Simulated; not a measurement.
**LaI₂: frozen-core PAW against all-electron methods**

```xyz
3
Lattice="-1.9210 1.9210 6.8424 1.9210 -1.9210 6.8424 1.9210 1.9210 -6.8424" Properties=species:S:1:pos:R:3 pbc="T T T"
La    0.0000    0.0000    0.0000
I     0.0000    0.0000    4.9950
I     0.0000    0.0000    8.6899
```

Atoms are numbered in the order listed.

The cell is COD entry 1529708, as deposited and not checked against the literature; nothing was relaxed. The listed cell was then made from it by scaling, straining or moving an atom.

Spin–orbit coupling is left out, though it moves levels of the heavy atoms by tenths of an eV or more.

All numbers are computed: DFT, PBEsol, PAW with the program's default frozen-core files, scalar-relativistic; DFT, PBEsol, all-electron PAW with datasets made for the crystal, scalar-relativistic; DFT, PBEsol, all-electron LAPW, scalar-relativistic.

For PAW: a Γ-centred 9×9×9 k mesh, Fermi–Dirac smearing of 0.02 eV, cutoff 420 eV, no spin polarisation; the PAW files were made with PBE, and the program remakes their frozen cores for this functional. The crystal-made all-electron datasets (AE datasets) take a cutoff of 260 eV at this cell. LAPW targets a basis error of 1 meV/atom. The runs share mesh, smearing and spin set-up. Plane-wave (PAW) pressures include the program's estimate of the Pulay term.

Stress and pressure are positive in compression.

The change that made this cell: volume scaled by 0.94.

| quantity | PAW | AE datasets | LAPW |
| --- | --- | --- | --- |
| pressure (GPa) | 1.40 | 1.43 | 1.43 |
| stress xx (GPa) | 1.50 | 1.52 | 1.52 |
| stress zz (GPa) | 1.21 | 1.24 | 1.24 |
| force on I2, z (eV/Å) | -0.116 | -0.119 | -0.119 |

Run times: 3 timed runs behind this (inputs of 3 atoms) took 9.5 to 33 s of wall time each, on one thread of Intel Xeon Platinum 8488C (Sapphire Rapids). Launch command: `dft run input.yaml --threads 1 --pin off --max-ram 4096MiB --backend cpu --events-out ev --progress --plain --runs-dir out`. The hosts were shared with other jobs. The program was a development build.
